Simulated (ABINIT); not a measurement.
AlGaN2:

```
CELL_PARAMETERS angstrom
3.14528 0.00000 0.00000
-1.57264 2.72389 0.00000
0.00000 0.00000 5.09689
ATOMIC_POSITIONS crystal
Ga 0.66667 0.33333 0.49717
Al 0.00000 0.00000 0.99926
N 0.00000 0.00000 0.62816
N 0.66667 0.33333 0.11180
```

The cell comes from a database or a generator and needn't be the stable form of this composition.

Base run:

* Program: ABINIT 10.8.3 (patched build)
* Functional: PBEsol
* Potentials or basis: JTH PAW PBE v2.0
* Cutoff: 707 eV
* k mesh: 10 × 10 × 5
* Occupations: fermi-dirac, width 0.05 eV
* Spin: no spin polarisation

Its results: band gap on the k mesh 2.81 eV, direct; pressure 1.0 GPa; largest force 0.152 eV/Å.

Problem. The run is repeated on the same cell with these changes: functional from PBEsol to r2SCAN; cutoff from 707 eV to 844 eV; fine-grid cutoff from 1306.15 eV to 1442.2 eV. What comes out?

Solution. Band gap on the k mesh 3.36 eV, direct; pressure 2.8 GPa; largest force 0.059 eV/Å.

Caveats: the PAW data sets were made with another functional, which shifts forces and pressure a little.

Wall time of the runs with 4 atoms in the input: PBEsol band structure, 1.8 min; r2SCAN band structure, 6.1 min. They ran on one thread of Arm Neoverse V2. Launch command: `abinit run.abi > log 2>&1`. Each time covers all that its run computed. The hosts were shared, so the times are rough.
